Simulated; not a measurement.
# ScF₃: strain energy, fitted

ScF₃, Pm-3m, a = 4.030 Å. The structure is a COD entry; whether it is the stable form wasn't checked. The program: r2SCAN, PAW, 500 eV, Γ-centred 6×6×6 mesh on 4 atoms, Gaussian smearing 0.02 eV; no spin polarisation. Series: uniaxial strain along a, with b, c and atoms relaxed; x is the strain in per cent. y is the free energy over the unstrained cell, V0 = 16.366 Å³/atom.

```tsv
x (%)	y (meV/atom)
-3.0	13.02
-2.0	5.59
-1.0	1.34
0.0	0.00
1.0	1.23
2.0	?
3.0	10.58
```

Problem. Fit y = c2 x² + c3 x³ to the other rows, turn c2 into a modulus, and predict the missing energy.

Solution. Least squares on the rows shown. y = 1.310 x² − 0.04513 x³. In eV per unit strain² c2 is 13.10; this is Young's modulus along the axis (E = ½ Y V0 ε²): 2 × 13.10 × 160.2 / (16.366) = 256 GPa. At x = 2.0 the fit asked for gives 4.88 meV/atom. The run gave 4.86 meV/atom, so the fit is 0.02 meV/atom too high, within twice the rms miss on the fitted rows (0.02 meV/atom).

Timing: 14 of the runs behind this (inputs of 4 atoms) took 7.1 to 71 s of wall time each (median 28 s), on one thread of Arm Neoverse N1. The hosts were shared with other jobs. The program was a development build.
